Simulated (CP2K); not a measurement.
# TaS2 (R3m) in CP2K: a series of runs

Aim: see how the results for TaS2 move with the level of theory and the settings. Levels: LDA, PBEsol, r2SCAN. Tasks: band structure.

Everything below comes from runs of CP2K 2026.2. Logs are shortened: lines on timing, memory, paths and dates and some standing lists are left out, and cuts for length are marked.

## (1) Starting point

It takes space group R3m (No. 160, trigonal). Conventional cell: a = 3.338 Å, b = 3.338 Å, c = 18.985 Å, α = 90.00°, β = 90.00°, γ = 120.00°. Around Ta (site symmetry 3m) lie 6 S at 2.47 Å. S (site symmetry 3m) has 3 Ta at 2.47 Å as nearest neighbours. S (site symmetry 3m) is surrounded by 3 Ta at 2.47 Å.

Measurements of this composition are mostly on another form, of space group No. 194.

## (2) Band structure, LDA

Contents of tas2_bands.inp:

```
&GLOBAL
  PROJECT tas2_bands
  RUN_TYPE ENERGY_FORCE
  PRINT_LEVEL LOW
&END GLOBAL
&FORCE_EVAL
  METHOD QS
  STRESS_TENSOR ANALYTICAL
  &DFT
    BASIS_SET_FILE_NAME BASIS_MOLOPT_UZH
    POTENTIAL_FILE_NAME POTENTIAL_UZH
    &MGRID
      CUTOFF 675
      REL_CUTOFF 60
      NGRIDS 4
    &END MGRID
    &QS
      METHOD GPW
      EPS_DEFAULT 1.0E-10
    &END QS
    &KPOINTS
      SCHEME MONKHORST-PACK 9 9 9
      GAMMA_CENTERED T
      SYMMETRY T
      SYMMETRY_BACKEND SPGLIB
    &END KPOINTS
    &SCF
      SCF_GUESS ATOMIC
      EPS_SCF 1.0E-6
      MAX_SCF 100
      ADDED_MOS 15
      CHOLESKY OFF
      EPS_EIGVAL 1.0E-7
      &DIAGONALIZATION ON
        ALGORITHM STANDARD
      &END DIAGONALIZATION
      &MIXING ON
        METHOD BROYDEN_MIXING
        ALPHA 0.4
        BETA 1.5
        NBUFFER 8
      &END MIXING
      &SMEAR ON
        METHOD FERMI_DIRAC
        ELECTRONIC_TEMPERATURE 580.23
      &END SMEAR
    &END SCF
    &XC
      &XC_FUNCTIONAL
        &LDA_X
        &END LDA_X
        &LDA_C_PW
        &END LDA_C_PW
      &END XC_FUNCTIONAL
    &END XC
    &PRINT
      &KPOINTS ON
      &END KPOINTS
      &MULLIKEN ON
      &END MULLIKEN
      &MO ON
        ENERGIES T
        OCCUPATION_NUMBERS T
        &EACH
          QS_SCF 0
        &END EACH
        ADD_LAST NUMERIC
      &END MO
      &BAND_STRUCTURE
        FILE_NAME bands.bs
        ADDED_MOS 4
        &KPOINT_SET
          UNITS B_VECTOR
          NPOINTS 8
          SPECIAL_POINT GAMMA 0.00000000 0.00000000 0.00000000
          SPECIAL_POINT L 0.50000000 0.00000000 0.00000000
          SPECIAL_POINT B1 0.50000000 0.18211968 -0.18211968
        &END KPOINT_SET
        &KPOINT_SET
          UNITS B_VECTOR
          NPOINTS 8
          SPECIAL_POINT B 0.81788032 0.50000000 0.18211968
          SPECIAL_POINT Z 0.50000000 0.50000000 0.50000000
          SPECIAL_POINT GAMMA 0.00000000 0.00000000 0.00000000
          SPECIAL_POINT X 0.34105984 0.00000000 -0.34105984
        &END KPOINT_SET
        &KPOINT_SET
          UNITS B_VECTOR
          NPOINTS 8
          SPECIAL_POINT Q 0.65894016 0.34105984 0.00000000
          SPECIAL_POINT F 0.50000000 0.50000000 0.00000000
          SPECIAL_POINT P1 0.65894016 0.65894016 0.18211968
          SPECIAL_POINT Z 0.50000000 0.50000000 0.50000000
        &END KPOINT_SET
        &KPOINT_SET
          UNITS B_VECTOR
          NPOINTS 8
          SPECIAL_POINT L 0.50000000 0.00000000 0.00000000
          SPECIAL_POINT P 0.81788032 0.34105984 0.34105984
        &END KPOINT_SET
      &END BAND_STRUCTURE
    &END PRINT
  &END DFT
  &SUBSYS
    &CELL
      A 6.6152904436 0.0000000000 0.0000000000
      B 5.7733207960 3.2296802689 0.0000000000
      C 5.7733207960 1.5050904335 2.8575404505
      PERIODIC XYZ
    &END CELL
    &COORD
      SCALED
      Ta  0.1667489900 0.1667489900 0.1667489900
      S   0.4184459300 0.4184459300 0.4184459300
      S   0.5818050800 0.5818050800 0.5818050800
    &END COORD
    &KIND Ta
      BASIS_SET TZVP-MOLOPT-PBE-GTH-q13
      POTENTIAL GTH-PBE-q13
    &END KIND
    &KIND S
      BASIS_SET TZVP-MOLOPT-PBE-GTH-q6
      POTENTIAL GTH-PBE-q6
    &END KIND
    &PRINT
      &ATOMIC_COORDINATES ON
      &END ATOMIC_COORDINATES
      &CELL ON
      &END CELL
    &END PRINT
  &END SUBSYS
  &PRINT
    &FORCES ON
    &END FORCES
    &STRESS_TENSOR ON
    &END STRESS_TENSOR
  &END PRINT
&END FORCE_EVAL
```

Potentials or basis: POTENTIAL_UZH Ta GTH-PBE-q13, S GTH-PBE-q6; TZVP-MOLOPT-PBE-GTH basis.

Command:

```bash
> OMP_NUM_THREADS=1 cp2k.psmp -i tas2_bands.inp -o tas2_bands.out
```

tas2_bands.out:

```text

 CP2K| version string:                                       CP2K version 2026.2
 CP2K| Input file name                                            tas2_bands.inp

 GLOBAL| Force Environment number                                              1
 GLOBAL| Basis set file name                                    BASIS_MOLOPT_UZH
 GLOBAL| Potential file name                                       POTENTIAL_UZH
 GLOBAL| MM Potential file name                                     MM_POTENTIAL
 GLOBAL| Coordinate file name                                      __STD_INPUT__
 GLOBAL| Method name                                                        CP2K
 GLOBAL| Project name                                                 tas2_bands
 GLOBAL| Run type                                                   ENERGY_FORCE
 GLOBAL| FFT library                                                       FFTW3
[... 8 lines left out ...]
 GLOBAL| CPU model name                                                  UNKNOWN

 CELL| Volume [angstrom^3]:                                            61.052132
 CELL| Vector a [angstrom]:       6.615     0.000     0.000   |a| =     6.615290
 CELL| Vector b [angstrom]:       5.773     3.230     0.000   |b| =     6.615290
 CELL| Vector c [angstrom]:       5.773     1.505     2.858   |c| =     6.615290
 CELL| Angle (b,c), alpha [degree]:                                    29.223289
 CELL| Angle (a,c), beta  [degree]:                                    29.223289
 CELL| Angle (a,b), gamma [degree]:                                    29.223289
 CELL| Numerically orthorhombic:                                              NO
 CELL| Periodicity                                                           XYZ

 CELL_REF| Volume [angstrom^3]:                                        61.052132
 CELL_REF| Vector a [angstrom     6.615     0.000     0.000   |a| =     6.615290
 CELL_REF| Vector b [angstrom     5.773     3.230     0.000   |b| =     6.615290
 CELL_REF| Vector c [angstrom     5.773     1.505     2.858   |c| =     6.615290
 CELL_REF| Angle (b,c), alpha [degree]:                                29.223289
 CELL_REF| Angle (a,c), beta  [degree]:                                29.223289
 CELL_REF| Angle (a,b), gamma [degree]:                                29.223289
 CELL_REF| Numerically orthorhombic:                                          NO
 CELL_REF| Periodicity                                                       XYZ
[... 10 lines left out ...]

  Total number of            - Atomic kinds:                                   2
                             - Atoms:                                          3
                             - Shell sets:                                     3
                             - Shells:                                        25
                             - Primitive Cartesian functions:                 14
                             - Cartesian basis functions:                     77
                             - Spherical basis functions:                     69

  Maximum angular momentum of- Orbital basis functions:                        3
                             - Local part of the GTH pseudopotential:          2
                             - Non-local part of the GTH pseudopotential:      4

[... 131 lines left out ...]
  Total energy:                                               -78.57568094548957
  Total energy (extrapolated to T->0):                        -78.57533519213514

 MO| EIGENVALUES AND OCCUPATION NUMBERS FOR K POINT 1
 MO|
 MO|  Index      Eigenvalue [a.u.]        Eigenvalue [eV]             Occupation
 MO|      1              -2.248425             -61.182757               2.000000
 MO|      2              -1.031247             -28.061664               2.000000
 MO|      3              -1.026683             -27.937452               2.000000
 MO|      4              -1.026682             -27.937450               2.000000
 MO|      5              -0.285053              -7.756690               2.000000
 MO|      6              -0.232413              -6.324286               2.000000
[... 462 lines left out ...]
 MO|     27               0.852110              23.187082               0.000000
 MO|     28               0.892551              24.287542               0.000000
 MO| Sum:                                                              24.525643
 MO| E(Fermi):            0.227237 a.u.          6.183432 eV

 [... the levels of further k-points ...]

 !-----------------------------------------------------------------------------!
                     Mulliken Population Analysis

 #  Atom  Element  Kind  Atomic population                           Net charge
       1     Ta       1         12.977735                              0.022265
       2     S        2          6.011824                             -0.011824
       3     S        2          6.010441                             -0.010441
 # Total charge                             25.000000                  0.000000

 !-----------------------------------------------------------------------------!

 KPOINTS| Band Structure Calculation
 KPOINTS| Number of k-point sets                                               4
 KPOINTS| Number of added MOs/bands                                            4
 KPOINTS| Number of k-points in set    1                                      17
 KPOINTS| In units of b-vector [2pi/Bohr]
 KPOINTS| Special point     1       GAMMA     0.000000     0.000000     0.000000
 KPOINTS| Special point     2           L     0.500000     0.000000     0.000000
 KPOINTS| Special point     3          B1     0.500000     0.182120    -0.182120
 KPOINTS| Number of k-points in set    2                                      25
 KPOINTS| In units of b-vector [2pi/Bohr]
 KPOINTS| Special point     1           B     0.817880     0.500000     0.182120
 KPOINTS| Special point     2           Z     0.500000     0.500000     0.500000
 KPOINTS| Special point     3       GAMMA     0.000000     0.000000     0.000000
 KPOINTS| Special point     4           X     0.341060     0.000000    -0.341060
 KPOINTS| Number of k-points in set    3                                      25
 KPOINTS| In units of b-vector [2pi/Bohr]
 KPOINTS| Special point     1           Q     0.658940     0.341060     0.000000
 KPOINTS| Special point     2           F     0.500000     0.500000     0.000000
 KPOINTS| Special point     3          P1     0.658940     0.658940     0.182120
 KPOINTS| Special point     4           Z     0.500000     0.500000     0.500000
 KPOINTS| Number of k-points in set    4                                       9
 KPOINTS| In units of b-vector [2pi/Bohr]
 KPOINTS| Special point     1           L     0.500000     0.000000     0.000000
 KPOINTS| Special point     2           P     0.817880     0.341060     0.341060

 ENERGY| Total FORCE_EVAL ( QS ) energy [hartree]            -78.575683909288102

 FORCES| Atomic forces [hartree/bohr]
 FORCES|   Atom     x               y               z               |f|
 FORCES|      1 -1.89411479E-04 -4.93780772E-05 -2.98242915E-05   1.98000988E-04
 FORCES|      2  1.32669357E-03  3.45845174E-04  2.08736848E-04   1.38682940E-03
 FORCES|      3 -1.13728421E-03 -2.96467649E-04 -1.78912890E-04   1.18883063E-03
 FORCES| Sum    -2.11926241E-09 -5.52415081E-10 -3.33427867E-10
 FORCES| Total atomic force                                       2.21531256E-09

 STRESS| Analytical stress tensor [bar]
 STRESS|                        x                   y                   z
 STRESS|      x       -2.70057975353E+04   5.68753814078E+03   3.43247544387E+03
 STRESS|      y        5.68753814078E+03  -4.73401988816E+04   8.94874114768E+02
 STRESS|      z        3.43247544387E+03   8.94874114768E+02  -4.82827237432E+04
 STRESS| 1/3 Trace                                            -4.08762400534E+04
 STRESS| Determinant                                          -5.95513455066E+13

 STRESS| Eigenvectors and eigenvalues of the analytical stress tensor [bar]
 STRESS|                        1                   2                   3
 STRESS| Eigenvalues  -4.88229123775E+04  -4.88227422585E+04  -2.49830655241E+04
 STRESS|      x          -0.189278104131     -0.221406493952      0.956636275568
 STRESS|      y           0.924962035301      0.286794460550      0.249387591212
 STRESS|      z          -0.329574016799      0.932055846950      0.150508689507
```

Wall time 95 s (1 thread of Arm Neoverse V2, shared host); peak memory 1 GiB.

What came out:

```
Free energy            : -2138.1531 eV
Pressure               : -4.1 GPa
Largest force          : 0.071 eV/Å
Band gap on the k mesh : none (metal or under the smearing width)
Mulliken charges       : Ta +0.02; S -0.01 e
```

Forces on the atoms (eV/Å):
```
Ta  -0.010 -0.003 -0.002
S    0.068  0.018  0.011
S   -0.058 -0.015 -0.009
```

Levels at the corners of the path, in eV from the Fermi level:
| point | band 8 | band 9 | band 10 | band 11 | band 12 | band 13 | band 14 | band 15 | band 16 | band 17 |
| --- | --- | --- | --- | --- | --- | --- | --- | --- | --- | --- |
| Γ | -2.46 | -2.46 | -1.33 | -1.33 | -0.43 | 0.75 | 3.25 | 3.25 | 3.51 | 3.51 |
| L | -4.35 | -3.89 | -2.95 | -1.23 | -1.18 | -0.28 | 3.68 | 3.98 | 4.52 | 5.18 |
| B1 | -4.75 | -3.87 | -3.45 | -2.74 | -1.64 | 0.68 | 2.35 | 4.22 | 4.90 | 5.84 |
| B | -4.75 | -3.87 | -3.45 | -2.74 | -1.64 | 0.68 | 2.35 | 4.22 | 4.90 | 5.84 |
| Z | -2.48 | -2.48 | -2.33 | -1.30 | -1.30 | 1.62 | 3.31 | 3.31 | 3.41 | 3.41 |
| Γ | -2.46 | -2.46 | -1.33 | -1.33 | -0.43 | 0.75 | 3.25 | 3.25 | 3.51 | 3.51 |
| X | -4.74 | -3.91 | -3.45 | -2.69 | -1.66 | 0.71 | 2.32 | 4.23 | 4.88 | 5.85 |
| Q | -4.74 | -3.91 | -3.45 | -2.69 | -1.66 | 0.71 | 2.32 | 4.23 | 4.88 | 5.85 |
| F | -4.48 | -3.62 | -2.87 | -1.71 | -1.32 | -0.21 | 3.64 | 4.02 | 4.25 | 5.58 |
| P1 | -4.43 | -3.70 | -2.89 | -1.61 | -1.29 | -0.22 | 3.63 | 4.03 | 4.32 | 5.47 |
| Z | -2.48 | -2.48 | -2.33 | -1.30 | -1.30 | 1.62 | 3.31 | 3.31 | 3.41 | 3.41 |
| L | -4.35 | -3.89 | -2.95 | -1.23 | -1.18 | -0.28 | 3.68 | 3.98 | 4.52 | 5.18 |
| P | -4.43 | -3.70 | -2.89 | -1.61 | -1.29 | -0.22 | 3.63 | 4.03 | 4.32 | 5.47 |

Caveat: Mulliken charges move with the basis; the potentials were made for another functional, which shifts forces and pressure; spin-orbit coupling is left out, which moves the levels of the heavy elements; the basis of atomic orbitals isn't converged, which shifts pressures, moduli and gaps.

[end of part 1 of 2]
